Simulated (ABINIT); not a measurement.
Here is an ABINIT 10.8.3 (patched build) calculation.

Contents of run.abi:

```
# Datasets: ground state, then fixed potential
ndtset 2

# Pseudopotentials
pp_dirpath "./"
pseudos "Ba.upf, Si.upf"

# Structure
acell 7.6761153398 7.6761153399 10.2217329064
rprim
     1.0000000000     0.0000000000     0.0000000000
    -0.5000000000     0.8660254038     0.0000000000
     0.0000000000     0.0000000000     1.0000000000
ntypat 2
znucl 56 14
natom 3
typat 1 2 2
xred
     0.0000000000     0.0000000000     0.0000000000
     0.3333333333     0.6666666667     0.4357641500
     0.6666666667     0.3333333333     0.5642358500

# Plane-wave basis
ecut 28.0

# Exchange and correlation
ixc 11

# Bands and occupations
occopt 3
tsmear 0.05 eV

# SCF cycle
nstep 100

# Output
iomode 3
prtwf 0
prteig 0
prtebands 0
prtden1 1

# Dataset 1
kptopt1 1
ngkpt1 8 8 5
nshiftk1 1
shiftk1 0.0 0.0 0.0
nband1 13
tolvrs1 1.0e-10

# Dataset 2: bands along G-M-K-G-A-L-H-A
iscf2 -2
getden2 1
nband2 17
nbdbuf2 2
tolwfr2 1.0e-12
kptopt2 -7
ndivsm2 6
prteig2 1
prtvol2 -3
kptbounds2
     0.0000000000     0.0000000000     0.0000000000
     0.5000000000     0.0000000000     0.0000000000
     0.3333333333     0.3333333333     0.0000000000
     0.0000000000     0.0000000000     0.0000000000
     0.0000000000     0.0000000000     0.5000000000
     0.5000000000     0.0000000000     0.5000000000
     0.3333333333     0.3333333333     0.5000000000
     0.0000000000     0.0000000000     0.5000000000
```

Potentials or basis: PseudoDojo NC SR PBE v0.5 standard.

Command:

```sh
$ abinit run.abi > log 2>&1
```

Problem. Predict the pressure.

Solution. -0.3 GPa.

Problem. What does it give for the band gap on the k mesh?

Solution. None (metal or under the smearing width).

Problem. Predict the largest force.

Solution. 0.092 eV/Å.

Levels at the corners of the path, in eV from the Fermi level:
| point | band 6 | band 7 | band 8 | band 9 | band 10 | band 11 | band 12 | band 13 |
| --- | --- | --- | --- | --- | --- | --- | --- | --- |
| Γ | -3.03 | -1.74 | -1.74 | -1.14 | 0.26 | 2.00 | 2.00 | 3.32 |
| M | -7.47 | -3.13 | -2.76 | -0.70 | -0.16 | 1.20 | 2.14 | 3.88 |
| K | -7.79 | -4.76 | -2.12 | -2.12 | 2.02 | 2.02 | 3.49 | 4.34 |
| Γ | -3.03 | -1.74 | -1.74 | -1.14 | 0.26 | 2.00 | 2.00 | 3.32 |
| A | -4.68 | -1.55 | -1.55 | 0.30 | 0.97 | 0.97 | 1.18 | 1.91 |
| L | -6.98 | -3.10 | -2.06 | -1.78 | 0.51 | 2.17 | 2.31 | 4.42 |
| H | -8.10 | -4.05 | -1.41 | -1.41 | 1.80 | 3.01 | 3.01 | 3.93 |
| A | -4.68 | -1.55 | -1.55 | 0.30 | 0.97 | 0.97 | 1.18 | 1.91 |

Caveat: spin-orbit coupling is left out, which moves the levels of the heavy elements.

Cost: the PBE band structure behind this (3 atoms in its input) needed 5.4 min (wall time) on one thread of Arm Neoverse V1. The host was shared with other jobs.
